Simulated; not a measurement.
# TiOs: zone-centre modes under pressure

TiOs, Pm-3m, a = 3.095 Å. The structure is a COD entry; whether it is the stable form wasn't checked. The program: PBE, PAW, 420 eV, Γ-centred 14×14×14 mesh on 2 atoms, Fermi-Dirac smearing 0.15 eV; no spin polarisation. Cell and atoms are relaxed at each pressure with the symmetry kept; optical modes at Γ by linear response, in cm⁻¹, the highest.

```
P (GPa) V (Å³/atom)     ω1
      0       14.817  222.0
      8       14.372      ?
     25       13.613  268.9
```

Get the mode's Grüneisen parameter γ = −d ln ω/d ln V from the other rows and predict the missing frequency.

ln(V/V0) = 0.0000, -0.0305, -0.0847; a line through ln(ω/ω0) of the 2 known rows gives ω1: γ = 2.263, predicted 237.9, computed 238.9. The miss is 0.4 %, or 6 % of the shift under pressure, so a constant γ serves at that level. In a metal these frequencies hang on the mesh and smearing.

Spin–orbit coupling is left out, which can shift energies with elements as heavy as these.

Cost: 3 timed runs behind this (PBE phonon) took 22 to 25 s of wall time each, on one thread (processor not recorded). The program was a development build.
